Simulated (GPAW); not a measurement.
The system is SrFeO3.

```
Sr Fe O
1.0
     3.82881    0.00000    0.00000
     0.00000    3.82881    0.00000
     0.00000    0.00000    3.82881
Sr Fe O
1 1 3
Direct
  0.00000 0.00000 0.00000
  0.50000 0.50000 0.50000
  0.50000 0.50000 0.00000
  0.50000 0.00000 0.50000
  0.00000 0.50000 0.50000
```

The cell is a database's computed one.

Base run:

* Program: GPAW 26.7.0
* Functional: PBEsol
* Potentials or basis: PAW data sets generated in the run's folder for this functional
* Cutoff: 800 eV
* Basis: pw
* k mesh: 5 × 5 × 5
* Occupations: fermi-dirac, width 0.05 eV
* Spin: collinear spin, ferromagnetic start
* Starting moments: [0.0, 3.0, 0.0, 0.0, 0.0] μB
* Hubbard terms: Fe d U = 6 eV

Its results: band gap on the k mesh none (metal or under the smearing width); pressure 7.2 GPa; net moment 4.25 μB per cell; site moments Sr +0.00; Fe +3.99; O +0.04 μB.

Task: The run is repeated on the same cell with these changes: hubbard terms from Fe d U = 6 eV to Fe d U = 4 eV. What comes out?

Result: Band gap on the k mesh none (metal or under the smearing width); pressure 4.0 GPa; net moment 4.03 μB per cell; site moments Sr +0.01; Fe +3.75; O +0.04 μB.

Caveats: a cell with one magnetic atom can't hold antiferromagnetic order, which such compounds often take.

Timing: of two timed runs behind this (PBEsol+U single point; inputs of 5 atoms), the shorter needed 38 s of wall time and the longer 39 s, on one thread of Arm Neoverse V2. The hosts were shared with other jobs.
